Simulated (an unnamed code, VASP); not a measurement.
**Two plane-wave programs on HfS2**

```xyz
3
Lattice="3.6397 0.0000 0.0000 -1.8198 3.1520 0.0000 0.0000 0.0000 6.0556" Properties=species:S:1:pos:R:3 pbc="T T T"
Hf    0.0000    0.0000    0.0000
S     0.0000    2.1014    1.4294
S     1.8198    1.0507    4.6262
```

The cell is a database's computed one.

Alike in both runs: task relaxation of cell and atoms; functional PBE; k mesh 8 × 8 × 5; occupations fermi-dirac, width 0.05 eV; no spin polarisation.

|  | VASP | unnamed code |
| --- | --- | --- |
| version | VASP 6.6.1 | unnamed code |
| potentials or method | VASP PAW PBE potentials, release 64 (Hf_sv_GW, S_GW) | unnamed-code PAW |
| plane-wave cutoff (eV) | 630 | 420 |
| valence electrons in the cell | 24 | 38 |

VASP gave:

```
relaxed volume (Å³/atom)                                     : 25.24
relaxed cell length with the largest relative difference (Å) : 6.559
energy change over the relaxation (meV/atom)                 : -7
```

Task: Estimate the unnamed code's values.

Result: Relaxed volume (Å³/atom): 26.40; relaxed cell length with the largest relative difference (Å): 6.856; energy change over the relaxation (meV/atom): -8.

The two sets of potentials don't hold the same shells in valence.

Caveats: spin-orbit coupling is left out, which moves the levels of the heavy elements; this functional lacks dispersion, which binds the layers, so the pressure and a relaxed spacing across them are unreliable; an odd mesh through Γ misses points on the zone boundary, where band edges often lie (VASP); odd divisions of the mesh miss points on the zone boundary, where band edges often lie, so the gap on the mesh can be too wide (unnamed code); the plane-wave basis is chosen anew once the cell has moved, so the energies of steps on either side of that aren't comparable (unnamed code). Expect the measured gap to be larger: semilocal functionals such as PBE lack the derivative discontinuity.

Cost of the runs:

|  | VASP | unnamed code |
| --- | --- | --- |
| wall time | not given | 88 s |
| run on | 1 core | 2 threads |
| processor | Intel Xeon Platinum 8375C (Ice Lake) | Intel Xeon at 2.5 GHz (Skylake/Cascade Lake) |
| launch command | `mpirun -np 1 vasp_std > vasp.out` | `dft run input.yaml --threads 2 --pin off --max-ram 5632MiB --backend cpu --events-out ev --progress --plain --runs-dir out` |

Each run was timed once on a shared host, so it is rough. The unnamed code's time covers its whole relaxation, of 12 steps. The unnamed code was a development build.
